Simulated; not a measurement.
BP, DFT, LDA, PAW with the program's default frozen-core files, scalar-relativistic, run on 1 thread of Arm Neoverse V2 on a shared host.

The cell comes from COD entry 9008835, which wasn't checked; take it as a given geometry. The listed cell was then made from it by scaling, straining or moving an atom.

Command: `dft run input.yaml --threads 1 --pin off --max-ram 3072MiB --backend cpu --events-out ev --progress --plain --runs-dir out`

```yaml
crystal:
  lattice:
    - [-0.04538, 2.24631, 2.24631]
    - [2.24631, -0.04538, 2.24631]
    - [2.24631, 2.24631, -0.04538]
  atoms:
    - { symbol: B, position: [0.0, 0.0, 0.0] }
    - { symbol: P, position: [0.75, 0.75, 0.75] }
kpoints:
  mp_grid: { grid: [15, 15, 15] }
scf:
  occupations: { method: fermi_dirac, width: 0.05 }
hamiltonian:
  xc: lda
  pseudopotentials: { kind: paw }
output:
  forces: true
  stress: true
  eigenvalues: true
  efg: { contact_densities: true }
```

Question: How large is the problem that the program sets up?

Answer: 344 irreducible k-points, 447 plane waves at Γ, 8 bands.

Question: Estimate the wall time and the peak memory.

Answer: 7.6 s of wall time for 6 SCF iterations, with a peak of 0.38 GiB. Times on shared machines scatter by tens of per cent.

Question: And the same cell and mesh by crystal-made all-electron datasets, asked for forces, stress, eigenvalues, efg, on the same hardware?

Answer: 29 s, peak memory 0.58 GiB.
